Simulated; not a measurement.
# AlGaN2: Al on a N site

Theory: DFT PBE, scalar-relativistic, plane waves, PAW. (420 eV cutoff, 2×2×2 k-mesh, shifted by half a step, Gaussian smearing of 0.01 eV, collinear spin in charge -1 alone)

Host crystal, relaxed:

```cif
data_structure
_symmetry_space_group_name_H-M 'P 1'
_symmetry_Int_Tables_number 1
_cell_length_a 3.1683
_cell_length_b 3.1683
_cell_length_c 4.4631
_cell_angle_alpha 90.000
_cell_angle_beta 90.000
_cell_angle_gamma 90.000
_cell_volume 44.80
loop_
_atom_site_label
_atom_site_type_symbol
_atom_site_fract_x
_atom_site_fract_y
_atom_site_fract_z
_atom_site_occupancy
Al1 Al 0.50000 0.50000 0.50000 1
Ga1 Ga 0.00000 0.00000 0.00000 1
N1 N 0.50000 0.00000 0.73827 1
N2 N 0.00000 0.50000 0.26173 1
```

Supercell of 32 atoms, rows in host cell vectors: -2 0 -1; 2 0 -1; 0 -2 1. Atoms relax at the host's cell, keeping the symmetry that the supercell leaves at the site. The cell is small, so energies carry finite-size errors of tenths of an eV. The host's Kohn–Sham gap is 2.65 eV.

Defect: Al on a N site, charge -1.

Command:

```bash
dft run input.yaml --threads 4 --pin off --max-ram 10240MiB --backend cpu --events-out ev --progress --plain --runs-dir out
```

The input:

```yaml
crystal:
  lattice:
    - [-6.3365469572, 0.0, -4.4631407452]
    - [6.3365469572, 0.0, -4.4631407452]
    - [0.0, -6.3365469572, 4.4631407452]
  atoms:
    - { symbol: Al, position: [1.0190481509, 0.7690481509, 0.2140675559], spin: 0.2 }
    - { symbol: Al, position: [0.304980595, 0.054980595, 0.7859324441], spin: 0.2 }
    - { symbol: Al, position: [0.2404593987, 0.4968102799, 0.2481221043] }
    - { symbol: Al, position: [0.7468102799, -0.0095406013, 0.2481221043] }
    - { symbol: Al, position: [0.9986881756, 0.2423372944, 0.7518778957] }
    - { symbol: Al, position: [0.4923372944, 0.7486881756, 0.7518778957] }
    - { symbol: Al, position: [0.501673918, 0.251673918, 0.2535825547] }
    - { symbol: Al, position: [0.7480913634, 0.4980913634, 0.7464174453] }
    - { symbol: Ga, position: [0.7053204658, 0.743571869, 0.5], spin: 0.2 }
    - { symbol: Ga, position: [-0.0040047324, 0.00133081, -0.0120249213] }
    - { symbol: Ga, position: [-0.006428131, 0.4553204658, 0.5], spin: 0.2 }
    - { symbol: Ga, position: [0.4978895408, 0.0036737765, 0.5] }
    - { symbol: Ga, position: [0.7633557313, 0.2580201889, 0.0120249213] }
    - { symbol: Ga, position: [0.25133081, 0.7459952676, -0.0120249213] }
    - { symbol: Ga, position: [0.2536737765, 0.2478895408, 0.5] }
    - { symbol: Ga, position: [0.5080201889, 0.5133557313, 0.0120249213] }
    - { symbol: Al, position: [-0.0082384257, 0.7417615743, 0.5], spin: 0.2 }
    - { symbol: "N", position: [0.2540836593, 0.0040836593, -0.0068959697] }
    - { symbol: "N", position: [0.2610854081, 0.4980280655, 0.5] }
    - { symbol: "N", position: [0.7480280655, 0.0110854081, 0.5] }
    - { symbol: "N", position: [0.0054855465, 0.2554855465, 0.0] }
    - { symbol: "N", position: [0.5054855465, 0.7554855465, 0.0] }
    - { symbol: "N", position: [0.5059305662, 0.2559305662, 0.5] }
    - { symbol: "N", position: [0.7609796289, 0.5109796289, 0.0068959697] }
    - { symbol: "N", position: [0.9958663705, 1.0050673969, 0.2414235613] }
    - { symbol: "N", position: [0.2544428092, 0.2636438356, 0.7585764387] }
    - { symbol: "N", position: [0.2550673969, 0.7458663705, 0.2414235613] }
    - { symbol: "N", position: [0.7300446332, 0.221576042, 0.2381742918] }
    - { symbol: "N", position: [0.9918703414, 0.4834017502, 0.7618257082] }
    - { symbol: "N", position: [0.5136438356, 1.0044428092, 0.7585764387] }
    - { symbol: "N", position: [0.471576042, 0.4800446332, 0.2381742918] }
    - { symbol: "N", position: [0.7334017502, 0.7418703414, 0.7618257082] }
  host:
    lattice:
      - [3.1682734786, 0.0, 0.0]
      - [0.0, 3.1682734786, 0.0]
      - [0.0, 0.0, 4.4631407452]
    atoms:
      - { symbol: Al, position: [0.5, 0.5, 0.5] }
      - { symbol: Ga, position: [0.0, 0.0, 0.0] }
      - { symbol: "N", position: [0.5, 0.0, 0.7382749166] }
      - { symbol: "N", position: [0.0, 0.5, 0.2617250834] }
total_charge: -1
basis:
  ecutwfc: 420
  xc_grid: 2
kpoints:
  mp_grid: { grid: [2, 2, 2], shift: [0.5, 0.5, 0.5] }
hamiltonian:
  xc: pbe
scf:
  occupations: { method: gaussian, width: 0.01 }
output:
  forces: true
  stress: false
  eigenvalues: true
  populations: true
  charged_corrections:
    defect_position: [0.00586254, 0.75586254, 0.5]
    epsilon: [[9.6244, 0.0, 0.0], [0.0, 9.6244, 0.0], [0.0, 0.0, 9.6691]]
  write_density: true
  write_potential: true
  elf: true
  volumetric_format: npy
magnetization:
  spin_polarized: true
relax:
  adjacent_minimum: "off"
  f_tol: 0.025
  max_steps: 45
```

From the output:

```
Warning: RAYON_NUM_THREADS=4 ignored (pool sized by the plan → 4); use --threads N
Crystal: 32 atoms, lattice volume = 358.407 Å³
Basis set: ecut = 420 eV, 6979 PW (Γ), exchange–correlation on 108×108×108 points (8 copies of the dense FFT grid, shifted against one another)
Bands: 136, of which v1, the nominal top of the filled ones, is band 104 counted from 1 (103 counted from 0)
Symmetry: 4 space group operations
Space group: Fmm2 (ITA 42), of the structure as read, at distance tolerance 7.1e-5 Å
k-points: 3 of 8 (time reversal used)
relax step   1: F+E_penalty+E_count = -40870.33333323 eV  Δ(F+E_penalty+E_count) = +0.000e0 eV  max|allowed force component| = 1.204e0 eV/Å  Δτ_max = 0.0000 Å
relax step   2: F+E_penalty+E_count = -40870.56332610 eV  Δ(F+E_penalty+E_count) = -2.300e-1 eV  max|allowed force component| = 3.670e-1 eV/Å  Δτ_max = 0.0719 Å
relax step   3: F+E_penalty+E_count = -40870.59256123 eV  Δ(F+E_penalty+E_count) = -2.924e-2 eV  max|allowed force component| = 9.422e-2 eV/Å  Δτ_max = 0.0320 Å
relax step   4: F+E_penalty+E_count = -40870.59467377 eV  Δ(F+E_penalty+E_count) = -2.113e-3 eV  max|allowed force component| = 1.081e-1 eV/Å  Δτ_max = 0.0307 Å
relax step   5: F+E_penalty+E_count = -40870.59480534 eV  Δ(F+E_penalty+E_count) = -1.316e-4 eV  max|allowed force component| = 8.612e-2 eV/Å  Δτ_max = 0.0189 Å
relax step   6: F+E_penalty+E_count = -40870.59554022 eV  Δ(F+E_penalty+E_count) = -7.349e-4 eV  max|allowed force component| = 5.056e-3 eV/Å  Δτ_max = 0.0080 Å
relax step   7: F+E_penalty+E_count = -40870.59554043 eV  Δ(F+E_penalty+E_count) = -2.020e-7 eV  max|allowed force component| = 4.826e-3 eV/Å  Δτ_max = 0.0000 Å
SCF converged after 3 iterations
Free energy (F): -40870.595540 eV
E sigma→0 (E₀):  -40870.595540 eV
Fermi energy:    10.645445 eV
```

The relaxation gained 0.26 eV in 7 steps. It took 120 s on 4 threads of Arm Neoverse V1 (shared host), peak memory 1.3 GiB.